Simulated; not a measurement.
# ScCuO$_{2}$: settings compared

Run with:

```bash
dft run input.yaml --threads 1 --pin off --max-ram 2560MiB --backend cpu --events-out ev --progress --plain --runs-dir out
```

input.yaml:

```yaml
crystal:
  lattice:
    - [3.24748849, 0.0, 0.0]
    - [-1.62374424, 2.81240836, 0.0]
    - [0.0, 0.0, 11.50528401]
  atoms:
    - { symbol: Cu, position: [0.3333, 0.6667, 0.25] }
    - { symbol: Cu, position: [0.6666, 0.3333, 0.75] }
    - { symbol: Sc, position: [0.0, 0.0, 0.0] }
    - { symbol: Sc, position: [0.0, 0.0, 0.5] }
    - { symbol: O, position: [0.3333, 0.6667, 0.08955] }
    - { symbol: O, position: [0.6666, 0.3333, 0.58955] }
    - { symbol: O, position: [0.3333, 0.6667, 0.41045] }
    - { symbol: O, position: [0.6667, 0.3334, 0.91045] }
  symmetry: { tolerance: 0.0003 }
kpoints:
  mp_grid: { grid: [6, 6, 2], shift: [0, 0, 0] }
magnetization:
  spin_polarized: false
scf:
  occupations: { method: fermi_dirac }
hamiltonian:
  pseudopotentials: { kind: paw }
  xc: r2scan
  hubbard:
    projectors: all-electron-ortho-atomic
    sites: [{ species: Cu, l: d, u_eff: 4.37 }]
basis:
  ecutwfc: 500
output:
  forces: true
  stress: true
  eigenvalues: true
  write_density: true
  write_potential: true
  elf: true
  volumetric_format: npy
```

Origin of the cell: a database entry, scaled a little.

The smearing width isn't typed, so it takes its default of 0.1 eV.

Output of this run (shortened):

```
Warning: the atoms were moved onto the symmetric positions of the space group found under crystal.symmetry.tolerance 3.0e-4 (fractional; no operation is sought that the atoms, as they stand i […]
Cu: projections on atomic orbitals take those of the free atom [Ne] 3s2 3p6 3d10 4s1, of charge +0.00 (hamiltonian.pseudopotentials.projection_atoms); the dataset's partial waves leave at mos […]
Sc: projections on atomic orbitals take those of the free atom [Ne] 3s2 3p6 3d1 4s2, of charge +0.00 (hamiltonian.pseudopotentials.projection_atoms); the dataset's partial waves leave at most […]
O: projections on atomic orbitals take those of the free atom [He] 2s2 2p4, of charge +0.00 (hamiltonian.pseudopotentials.projection_atoms); the dataset's partial waves leave at most 1.9e-8 o […]
Pseudopotentials: kind: paw
Pseudopotential: Cu, paw, valence charge 19, recommended cutoff 500 eV (meta_gga), Cu.paw
Pseudopotential: Sc, paw, valence charge 11, recommended cutoff 500 eV (meta_gga), Sc.paw
Pseudopotential: O, paw, valence charge 6, recommended cutoff 500 eV (meta_gga), O.paw
Functional definition: r2SCAN
  exchange = r2scan_x(k0 = k0, k1 = k1, a1 = a1)
  correlation = r2scan_c
[… 15 lines left out …]
Initial density: superposition of atomic densities (chi_scale 0.1, normalization cell, long waves of neutral atoms under a Hubbard term (reshape's long-wave potential 0.15 eV rms, cloud 2.36 Å wide))
Functional: x = r2scan, c = r2scan; τ floored in thin density (d = 2e-4 eV/Å³)
SCF iter   1: F=—  HF=-19826.931074 eV  Δρ=6.92e-2  dr2=3.66e0  dr2_τ=2.96e-1
SCF iter   2: F=—  HF=-19827.039323 eV  Δρ=4.63e-2  dr2=1.19e0  dr2_τ=5.21e-2  defer=17
SCF iter   3: F=—  HF=-19827.025333 eV  Δρ=2.22e-2  dr2=4.03e-1  dr2_τ=1.78e-2  defer=9
SCF iter   4: F=—  HF=-19827.135034 eV  Δρ=9.55e-3  dr2=6.01e-2  dr2_τ=2.54e-3  defer=9
SCF iter   5: F=—  HF=-19827.152055 eV  Δρ=2.09e-3  dr2=3.15e-3  dr2_τ=2.47e-4  defer=15
SCF iter   6: F=—  HF=-19827.152396 eV  Δρ=9.21e-4  dr2=6.87e-4  dr2_τ=1.89e-5  defer=15
SCF iter   7: F=—  HF=-19827.152507 eV  Δρ=4.22e-4  dr2=1.67e-4  dr2_τ=1.54e-5  defer=15
SCF iter   8: F=—  HF=-19827.152492 eV  Δρ=1.40e-4  dr2=1.54e-5  dr2_τ=8.78e-7  defer=15
SCF iter   9: F=—  HF=-19827.152500 eV  Δρ=4.08e-5  dr2=1.21e-6  dr2_τ=3.93e-8  defer=15
SCF iter  10: F=-19827.152500 eV  HF=-19827.152500 eV  Δρ=7.54e-6  dr2=6.16e-8  dr2_τ=1.73e-9
SCF 1 converged in 10 iterations: F = -19827.152500 eV  dr2 = 6.16e-8
SCF converged after 10 iterations
Free energy (F): -19827.152500 eV
Harris-Foulkes:  -19827.152500 eV  (|F-HF|=9.89e-9)
Internal energy: -19827.152500 eV  (E = F + TS)
E sigma→0 (E₀):  -19827.152500 eV
Entropy (-TS):   -0.000000 eV (-0.000 meV/atom)
Fermi energy:    9.874758 eV
--- Per-component energies (eV) ---
  E_band       = -1403.489786
  E_kinetic    = 1829.913874
  E_local      = -13385.937366  (includes V_loc(G=0)·N_el)
  E_nonlocal   = 1156.037137
  E_hartree    = 5664.541130
  E_xc         = -661.782675
  E_vxc        = -955.024338  (∫ρ·V_xc dr)
  E_hubbard    = 1.010951  (on-site DFT+U / exact-exchange correction)
  E_vhub       = -40.549320  (the Hubbard potential's part of the band-sum identity)
  E_paw        = -5938.970757  (= ΣΔE_a)
  E_vpaw       = -1400.474915  (= ΣTr[D̂ρ^β])
  E_aug_tail   = 0.004261  (compensation charges beyond the density's cutoff)
  E_vtau       = 63.441693  (kinetic-family band-sum trace: ∫τ·v_τ [+ j·A + Jᵃ·Aᵃ] dr)
  E_ewald      = -8490.762093
  E_core_change = -1.206963  (= ΣΔE_core)
  E_smearing   = -0.000000  (= −TS)
  Σ components = -19827.152500   (vs F -19827.152500, Δ=0.00e0)
[… 5 lines left out …]
  atom   5  O      0.000000     0.000000    -0.342922
  atom   6  O     -0.000000    -0.000000    -0.342922
  atom   7  O      0.000000     0.000000     0.342922
  atom   8  O     -0.000000    -0.000000     0.342922
  max |Σ_I F_I| component: 5.55e-17 eV/Å
--- Stress (GPa, compression-positive) ---
       -4.327572      -0.000000      -0.000000
       -0.000000      -4.327572       0.000000
       -0.000000       0.000000      -2.782510
  P = ⅓ Tr σ = -3.8126 GPa (-38.126 kbar)
Occupation matrices written to <dir>
```

The same input was run again with these changes:

1. `scf.algorithm` default → direct_min; `basis.ecutwfc` 500 → "18.4 Ry"
2. `scf.lower_state_search` default → "off"
3. `kpoints.mp_grid.grid` [6, 6, 2] → [4, 4, 1]
4. `scf.lower_state_search` default → "off"; typed moments: none

```tsv
run	end	SCF iterations	P (GPa)	max force component (eV/Å)	moment (μB)	ΔE(σ→0) (meV/atom)
base	converged	10	-3.81	0.343	–	0
1	converged	8	-4.78	0.843	–	1484.57
2	converged	10	-3.81	0.343	–	0.00
3	converged	10	-3.73	0.344	–	3.36
4	converged	10	-3.81	0.343	–	0.00
```

Energies are compared only where functional, datasets, charge and starting cell are the same.

Not properties of the system: run 1 (too coarse or loose: `basis.ecutwfc` = "18.4 Ry"), run 3 (too coarse or loose: `kpoints.mp_grid.grid` = [4, 4, 1]).

Run 1: the cutoff lies below the datasets' advice.

Time of the base run: 36 s on 1 thread of Arm Neoverse N1, on a shared host, peak memory 0.69 GiB, from the program's own first density.
